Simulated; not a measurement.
# ThSi2: equation of state with PBEsol

Crystal: ThSi2.

```
Th Si
1.0
     3.98500    0.00000    0.00000
    -1.99250    3.45111    0.00000
     0.00000    0.00000    4.22000
Th Si
1 2
Direct
  0.00000 0.00000 0.00000
  0.66667 0.33333 0.50000
  0.33333 0.66667 0.50000
```

```yaml
Program: an electronic-structure code
Task: equation of state
Functional: PBEsol
Potentials_or_basis: all-electron LAPW, scalar-relativistic
Basis_error_allowed: 0.001 eV/atom
k_mesh: 8 × 8 × 6
Occupations: fermi-dirac, width 0.05 eV
Spin: no spin polarisation
```

```json
{
  "Equilibrium volume": "19.89 Å³/atom",
  "Bulk modulus at fixed shape and positions": "118 GPa",
  "Pressure derivative of the bulk modulus": "4.9"
}
```

Energy against volume, from the lowest point:
```csv
volume (Å³/atom),energy (meV/atom)
18.572,36.44
18.959,17.23
19.345,5.34
19.732,0.00
20.119,0.47
20.506,6.13
```

All runs of the series together: 16 s on 4 threads of AMD EPYC 9R45 96-Core Processor (Zen 5), with other jobs on the host.

Caveat: the cell was scaled at fixed shape and fractional positions, which overstates the stiffness of a crystal with free parameters, most of all of layers and chains.
